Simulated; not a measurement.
MnNi3:

```
Ni Mn
1.0
     3.59300    0.00000    0.00000
     0.00000    3.59300    0.00000
     0.00000    0.00000    3.59300
Ni Mn
3 1
Direct
  0.50000 0.50000 0.00000
  0.50000 0.00000 0.50000
  0.00000 0.50000 0.50000
  0.00000 0.00000 0.00000
```

A run of the program on this cell left the log below. Logs are shortened: lines on timing, memory, paths and dates and some standing lists are left out, and cuts for length are marked.

```text
Warning: RAYON_NUM_THREADS=2 ignored (pool sized by the plan → 2); use --threads N
Engine: dft, aarch64-unknown-linux-gnu
Pseudopotentials: kind: paw
Pseudopotential: Ni, paw, valence charge 18, recommended cutoff 420 eV (normal), Ni.paw
Pseudopotential: Mn, paw, valence charge 15, recommended cutoff 420 eV (normal), Mn.paw
Functional definition: PBE
  parameter kappa = 0.804
  parameter beta = 0.06672455060314922
  exchange = pbe_x(kappa = kappa, mu = beta*pi^2/3)
  correlation = pbe_c(beta = beta)
Crystal: 4 atoms, lattice volume = 46.384 Å³
Basis set: ecut = 420 eV, 925 PW (Γ), exchange–correlation on 50×50×50 points (8 copies of the dense FFT grid, shifted against one another)
Bands: 45, of which v1, the nominal top of the filled ones, is band 35 counted from 1 (34 counted from 0)
Symmetry: 8 space group operations
Space group: Pmmm (ITA 47), of the structure as read, at distance tolerance 3.6e-5 Å
Magnetic group: BNS 47.249 (UNI 347), of the structure as read, at distance tolerance 3.6e-5 Å
k-points: 64 of 343
Non-local potential: Ni, projectors of the file, l = 0: 3, l = 1: 2, l = 2: 3, l = 3: 1
[... 32 lines left out ...]
SCF converged after 18 iterations
Magnetization: 4.8821 μB (36.9410 up, 32.0590 down)
Absolute magnetization: 5.3608 μB (∫|ρ↑−ρ↓|, with the PAW one-centre terms)
Spin contamination: 0.1757 ħ² per cell (⟨S²⟩ above its minimum at these occupations)
Per-site moments (μB) at R_I (Å): [(0.5732794841230766, 1.048011799231347), (0.5732640137665193, 1.048011799231347), (0.5732818083052194, 1.048011799231347), (3.216211001771871, 1.048011799231347)]
Free energy (F): -21418.444018 eV
Harris-Foulkes:  -21418.444018 eV  (|F-HF|=4.23e-8)
Internal energy: -21418.417897 eV  (E = F + TS)
E sigma→0 (E₀):  -21418.430958 eV
Entropy (-TS):   -0.026121 eV (-6.530 meV/atom)
Fermi energy:    17.237386 eV
--- Per-component energies (eV) ---
  E_band       = -1093.524894
  E_kinetic    = 1148.791015
  E_local      = -12343.693223  (includes V_loc(G=0)·N_el)
  E_nonlocal   = 2150.294901
  E_hartree    = 5149.956058
  E_xc         = -367.401655
  E_vxc        = -472.610020  (∫ρ·V_xc dr)
  E_paw        = -6190.609895  (= ΣΔE_a)
  E_vpaw       = -1876.225907  (= ΣTr[D̂ρ^β])
  E_aug_tail   = 0.001394  (compensation charges beyond the density's cutoff)
  E_ewald      = -10965.756493
  E_smearing   = -0.026121  (= −TS)
  E_closure    = 0.000000  (closes the sum)
  Σ components = -21418.444018   (vs F -21418.444018, Δ=0.00e0)
--- Forces (eV/Å), atoms counted from 1 ---
  atom   1  Ni     0.00000000     0.00000000     0.00000000
  atom   2  Ni     0.00000000     0.00000000     0.00000000
  atom   3  Ni     0.00000000     0.00000000     0.00000000
  atom   4  Mn     0.00000000     0.00000000     0.00000000
  max |Σ_I F_I| component: 5.05e-29 eV/Å
--- Stress (GPa, compression-positive) ---
       -3.994730       0.000000       0.000000
        0.000000      -3.994796       0.000000
        0.000000       0.000000      -3.994737
  P = ⅓ Tr σ = -3.9948 GPa (-39.948 kbar)
--- Band table (eV; the first three rows and the last of 128) ---
  k-point 0 ↑: bands = ["-86.1978", "-86.1728", "-86.1728", "-63.2643", "-46.6245", "-46.6245", "-46.6245", "-46.5555", "-46.5555", "-46.5554", "-46.5080", "-46.5080", "-46.5080", "-32.0030", "-32.0030", "-32.0030", "8.6287", "12.5448", "12.5448", "13.1089", "13.2600", "13.2600", "13.2600", "15.0533", "15.0533", "15.0533", "16.1556", "16.1556", "16.6394", "16.7984", "16.7984", "16.7984", "17.0111", "17.0111", "17.3552", "17.3553", "17.3553", "19.6767", "19.6767", "19.6767", "26.1843", "26.1843", "26.6891", "31.0321", "31.0321"]
  k-point 1 ↑: bands = ["-86.1967", "-86.1739", "-86.1728", "-63.2642", "-46.6213", "-46.6212", "-46.6190", "-46.5564", "-46.5563", "-46.5557", "-46.5138", "-46.5104", "-46.5103", "-32.0045", "-32.0031", "-32.0031", "8.8859", "12.6121", "12.6759", "13.1999", "13.3416", "13.3509", "13.3509", "14.9570", "15.1281", "15.1281", "16.0667", "16.1901", "16.4208", "16.4208", "16.5544", "16.7986", "16.8944", "16.9399", "17.0342", "17.0342", "17.3545", "18.5383", "20.4506", "20.4506", "26.2459", "26.5252", "27.9713", "30.1841", "30.1841"]
  k-point 2 ↑: bands = ["-86.1937", "-86.1768", "-86.1728", "-63.2642", "-46.6128", "-46.6128", "-46.6034", "-46.5592", "-46.5592", "-46.5561", "-46.5301", "-46.5158", "-46.5158", "-32.0078", "-32.0033", "-32.0033", "9.6322", "12.6061", "13.0112", "13.4683", "13.5740", "13.6255", "13.6255", "14.6917", "15.3477", "15.3477", "15.5694", "15.5694", "15.8291", "16.2791", "16.3044", "16.5478", "16.6064", "16.6064", "16.7652", "16.7832", "16.7990", "17.3529", "22.0061", "22.0061", "26.4576", "26.6884", "28.1001", "28.1001", "28.8592"]
  k-point 63 ↓: bands = ["-85.4169", "-85.4156", "-85.4156", "-59.6810", "-45.8892", "-45.8852", "-45.8852", "-45.8832", "-45.7878", "-45.7877", "-45.7869", "-45.7415", "-45.7414", "-28.4992", "-28.4988", "-28.4988", "13.0918", "13.3408", "13.3408", "13.4683", "15.6096", "15.6096", "15.6599", "15.7372", "15.8959", "15.8959", "16.1251", "16.1252", "16.3972", "16.6344", "16.6344", "16.9883", "17.4971", "17.9753", "17.9753", "18.8366", "18.8366", "19.3534", "19.7582", "19.7582", "24.0339", "24.0339", "24.3270", "25.1631", "37.3299"]
```

Q: What input gives this log?

A: Single point with PBE, collinear spin, random start. The files as run (others can give the same):

input.yaml
```yaml
crystal:
  lattice:
    - [3.593, 0.0, 0.0]
    - [0.0, 3.593, 0.0]
    - [0.0, 0.0, 3.593]
  atoms:
    - { symbol: Ni, position: [0.5, 0.5, 0.0], spin: -0.38 }
    - { symbol: Ni, position: [0.5, 0.0, 0.5], spin: 1.13 }
    - { symbol: Ni, position: [0.0, 0.5, 0.5], spin: -1.03 }
    - { symbol: Mn, position: [0.0, 0.0, 0.0], spin: 2.55 }
hamiltonian:
  xc: pbe
  pseudopotentials: { kind: paw }
magnetization:
  spin_polarized: true
kpoints:
  mp_grid: { grid: [7, 7, 7] }
scf:
  occupations: { method: fermi_dirac, width: 0.05 }
output:
  forces: true
  stress: true
  eigenvalues: true
```

Potentials or basis: built-in PAW.
The run is started by
```console
$ dft run input.yaml --threads 2 --pin off --max-ram 5632MiB --backend cpu --events-out ev --progress --plain --runs-dir out
```

Caveat: the starting moments weren't kept.

Time and hardware: the PBE single point behind this (4 atoms in its input) took 26 s on 2 threads of Arm Neoverse V1, with a peak memory of 0.58 GiB. The host was shared, and the program was a development build.
